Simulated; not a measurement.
**ZrO2: a trigonal deformation path**

An exercise on one series of results from a longer session: the logs are not shown, and one member is left open.

The COD entry's cell or inner coordinates are ideal or old and differ from later refinements, so a difference from it is no clean test against experiment.

Program: an electronic-structure code. Level of theory: DFT r2SCAN, scalar-relativistic, plane waves, PAW. These are calculated values, not measurements.

### The starting structure

Symmetry: Fm-3m, No. 225, cubic system. Conventional cell: a = 5.070 Å, b = 5.070 Å, c = 5.070 Å, α = 90.00°, β = 90.00°, γ = 90.00°. Zr (site symmetry m-3m) has 8 O at 2.20 Å in its first shell of neighbours. O (site symmetry -43m) has 4 Zr at 2.20 Å in its first shell of neighbours.

Structure file:

```cif
data_structure
_symmetry_space_group_name_H-M 'Fm-3m'
_symmetry_Int_Tables_number 225
_cell_length_a 5.0700
_cell_length_b 5.0700
_cell_length_c 5.0700
_cell_angle_alpha 90.000
_cell_angle_beta 90.000
_cell_angle_gamma 90.000
_cell_volume 130.32
loop_
_atom_site_label
_atom_site_type_symbol
_atom_site_symmetry_multiplicity
_atom_site_Wyckoff_symbol
_atom_site_fract_x
_atom_site_fract_y
_atom_site_fract_z
_atom_site_occupancy
Zr1 Zr 4 a 0.00000 0.00000 0.00000 1
O1 O 8 c 0.25000 0.75000 0.75000 1
```

The cell is taken as given, not relaxed at this level.

### Zero of energy

The reference gives a free energy of -5338.0559 eV, pressure 3.00 GPa, largest force 0.000 eV/Å and gap on the mesh 3.92 eV. It was computed beforehand with the settings of the runs below.

The first run:

At fixed volume and fractional coordinates, lengths along (0.577, 0.577, 0.577) are scaled against those across it; ρ is that ratio over its starting value.

The input, input.yaml:

```yaml
crystal:
  lattice:
    - [-1.0646332872, 2.1292665743, 2.1292665743]
    - [2.1292665743, -1.0646332872, 2.1292665743]
    - [2.1292665743, 2.1292665743, -1.0646332872]
  atoms:
    - { symbol: Zr, position: [0.0, 0.0, 0.0] }
    - { symbol: O, position: [0.25, 0.25, 0.25] }
    - { symbol: O, position: [0.75, 0.75, 0.75] }
basis:
  ecutwfc: 500
kpoints:
  mp_grid: { grid: [8, 8, 8] }
hamiltonian:
  xc: r2scan
scf:
  occupations: { method: gaussian, width: 0.05 }
output:
  forces: true
  stress: true
  eigenvalues: true
```

The run is started by

```
> dft run input.yaml --threads 1 --pin off --max-ram 2560MiB --backend cpu --events-out ev --progress --plain --runs-dir out
```

Among the steps run: ρ = 0.500; At ρ = 2.000; At ρ = 0.710; At ρ = 1.410; At ρ = 0.600; ρ = 0.850; At ρ = 1.200; At ρ = 1.700; Point ρ = 0.930; Point ρ = 1.080.

One table of the session follows, with a row left open; its other results are not shown here.

Collected from the runs (energy zero: the undisturbed cell):

```
    ρ  ΔE (meV/atom)  pressure (GPa)  gap on the mesh (eV)
0.500         8064.8           196.1                  0.00
0.600         3535.9           141.6                  1.46
0.710         1102.7            57.0                  3.74
0.850          163.5            12.9                  4.19
0.930           27.0             4.8                  3.98
1.000            0.0             3.0                  3.92
1.080              ?               ?                     ?
1.200          105.7            11.6                  4.22
1.410          277.3            27.9                  4.20
1.700          582.9            48.6                  3.92
2.000         1091.3            64.5                  3.27
```

Estimate the missing values for ρ = 1.080.

Worked estimate for «ΔE (meV/atom)». A straight line through the neighbours (1.000, 0.0) and (1.200, 105.7) gives 0.0 + (105.7 − 0.0) × (1.080 − 1.000) / (1.200 − 1.000) = 42.3; a parabola fitted to 4 rows on both sides gives 38.4.

As computed: ΔE (meV/atom): 23.0; pressure (GPa): 4.7; gap on the mesh (eV): 3.98. In «ΔE (meV/atom)» the line misses by +19.3 and the parabola by +15.4.

Where the gap reads zero, the mesh chosen for the insulator is on the coarse side.

Cost: 11 of the runs behind this (r2SCAN single point; inputs of 3 atoms) needed 6.9 to 17 s of wall time each (median 11 s), on one thread of Intel Xeon at 2.5 GHz (Skylake/Cascade Lake). The hosts were shared with other jobs. The program was a development build.
